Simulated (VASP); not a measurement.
Runs of VASP 6.6.1 on TiCo3. Symmetry: Pm-3m, No. 221, cubic system. Conventional cell: a = 3.571 Å, b = 3.571 Å, c = 3.571 Å, α = 90.00°, β = 90.00°, γ = 90.00°. Co (site symmetry 4/mmm) is surrounded by 8 Co at 2.53 Å and 4 Ti at 2.53 Å. Around Ti (site symmetry m-3m) lie 12 Co at 2.53 Å. 

```tsv
U	gap on the mesh (eV)	pressure (GPa)	moment (μB)	relaxed volume (Å³/atom)
Co d U = 2 eV, Ti d U = 2 eV	none	0.1	(a)	11.87
Co d U = 4 eV, Ti d U = 4 eV	none	0.0	0.36	(b)
Co d U = 5 eV, Ti d U = 5 eV	none	0.0	0.36	14.29
Co d U = 3 eV, Ti d U = 3 eV	none	0.0	2.02	12.53
```

Alike in all rows: task relaxation of cell and atoms; level PBE+U; potentials or basis VASP PAW PBE potentials, release 64 (Co, Ti_sv); spin collinear, antiferromagnetic start; cell relaxed; k mesh 6 × 6 × 6; cutoff (eV) 600; smearing fermi-dirac 0.05 eV.

Estimate the missing entries.

(a) 2.74; (b) 13.60.

Caveats: the U is typed as a test and isn't derived for this compound; the volume moved by over 15 % at a fixed basis, so the end points are rough (some runs); the electronic state changed during the relaxation (some runs).

A gap of «none» marks a metal or a gap under the smearing width.

Cost: 4 timed runs behind this (PBE+U cell relaxation; inputs of 4 atoms) took 10 to 38 min of wall time each, on one MPI rank of AMD EPYC 9R45 (Zen 5). Launch command: `mpirun -np 1 vasp_std > vasp.out`. The hosts were shared with other jobs, which can slow a run.
